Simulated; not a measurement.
A plane-wave DFT run (scalar-relativistic PAW potentials unless the input names others): input and command.

```yaml
crystal:
  lattice:
    - [2.4475998109, 0.0, 0.0]
    - [-1.2237999055, 2.1196836145, 0.0]
    - [0.0, 0.0, 6.5236866]
  atoms:
    - { symbol: B, position: [0.0, 0.0, 0.5] }
    - { symbol: B, position: [0.3333333333, 0.6666666667, 0.0] }
    - { symbol: "N", position: [0.0, 0.0, 0.0] }
    - { symbol: "N", position: [0.6666666667, 0.3333333333, 0.5] }
basis:
  ecutwfc: 420
kpoints:
  mp_grid: { grid: [12, 11, 5] }
hamiltonian:
  xc: lda
scf:
  occupations: { method: gaussian, width: 0.02 }
  max_iter: 80
output:
  forces: true
  eigenvalues: true
  stress: true
```

```bash
dft run input.yaml --threads 1 --pin off --max-ram 1331MiB --backend cpu --events-out ev --progress --plain --runs-dir out
```

Abridged log:
```
Warning: crystal.symmetry: narrowed to the stabiliser of the k-point mesh — unitary ops 12 → 2; excluded 10 operations that carry a point of the 12×11×5 mesh (shift [0, 0, 0]) off the mesh (the run samples exactly the mesh kpoints.mp_grid names, as under crystal.symmetry.detect: false, and its converged state has the mesh's symmetry, not the crystal's; ε∞, the Born charges and the force constants of a linear response (`dielectric:` by the response, `phonons.method: dfpt`) are averaged over those of the crystal's operations that the state keeps within a tolerance, where `mesh_tensors`, `unavera ...
Basis set: ecut = 420 eV, 639 PW (Γ)
Bands: 12, of which v1, the nominal top of the filled ones, is band 8 counted from 1 (7 counted from 0)
Symmetry: 2 space group operations
k-points: 201 of 660 (time reversal used)
SCF iter   1: F=—  HF=-1052.632809 eV  |F-HF|=—  |Δ(HF+E_count)|=         —  Δρ=8.69e-3  dr2=2.46e-2  ethr=1.77e-3  ⟨swp⟩=6.2  Hψ=14894  notcnv=0
SCF iter   2: F=—  HF=-1052.626367 eV  |F-HF|=—  |Δ(HF+E_count)|=   6.44e-3  Δρ=4.06e-3  dr2=2.42e-3  ethr=1.53e-4  ⟨swp⟩=2.8  Hψ=6211  notcnv=0
SCF iter   3: F=—  HF=-1052.625637 eV  |F-HF|=—  |Δ(HF+E_count)|=   7.30e-4  Δρ=1.52e-3  dr2=3.23e-4  ethr=1.51e-5  ⟨swp⟩=2.1  Hψ=4492  notcnv=0
SCF iter   4: F=—  HF=-1052.625559 eV  |F-HF|=—  |Δ(HF+E_count)|=   7.79e-5  Δρ=2.59e-4  dr2=1.08e-5  ethr=2.02e-6  ⟨swp⟩=1.0  Hψ=2436  notcnv=0
SCF iter   5: F=—  HF=-1052.625559 eV  |F-HF|=—  |Δ(HF+E_count)|=   3.87e-7  Δρ=5.05e-5  dr2=6.06e-7  ethr=6.76e-8  ⟨swp⟩=2.2  Hψ=3877  notcnv=0
SCF iter   6: F=-1052.625559 eV  HF=-1052.625559 eV  |F-HF|=1.76e-9  |Δ(HF+E_count)|=   1.38e-7  Δρ=1.40e-5  dr2=2.41e-8  ethr=6.25e-10  ⟨swp⟩=5.7  Hψ=11614  notcnv=0
SCF 1 converged in 6 iterations: F = -1052.625559 eV  dr2 = 2.41e-8
SCF converged after 6 iterations
Free energy (F): -1052.625559 eV
Harris-Foulkes:  -1052.625559 eV  (|F-HF|=1.76e-9)
Internal energy: -1052.625559 eV  (E = F + TS)
E sigma→0 (E₀):  -1052.625559 eV
Fermi energy:    7.260447 eV
--- Forces (eV/Å), atoms counted from 1 ---
  atom   1  B      0.00001295    -0.00001407     0.00000000
  atom   2  B      0.00001302    -0.00000921     0.00000000
  atom   3  N     -0.00001343     0.00000257     0.00000000
  atom   4  N     -0.00001227     0.00002016     0.00000000
--- Stress (GPa, compression-positive) ---
       20.227951      -0.001126       0.000000
       -0.001126      20.228320       0.000000
        0.000000       0.000000      -0.304338
  P = ⅓ Tr σ = 13.3840 GPa (133.840 kbar)
```

One setting here is unusual or wrong in general: a mesh that breaks the symmetry (kpoints.mp_grid.grid: [12, 12, 4] → [12, 11, 5]). For this cell it did little harm to the result: the run converged in 6 SCF iterations (reference: 6) with an energy at zero smearing 0.01 meV/atom above the reference's, pressure 13.38 GPa, largest force 0.000 eV/Å, gap on the mesh 4.32 eV. The program drops the symmetry operations that the mesh breaks, which leaves more k-points to solve, 201 here. A reference run from the same start on usual settings converged with pressure 13.38 GPa, largest force 0.000 eV/Å, gap on the mesh 4.30 eV.

Timing: of two timed runs behind this (inputs of 4 atoms), the shorter needed 1.9 s of wall time and the longer 4.9 s, on one thread (processor not recorded). For example: LDA single point, 1.9 s. The program was a development build.
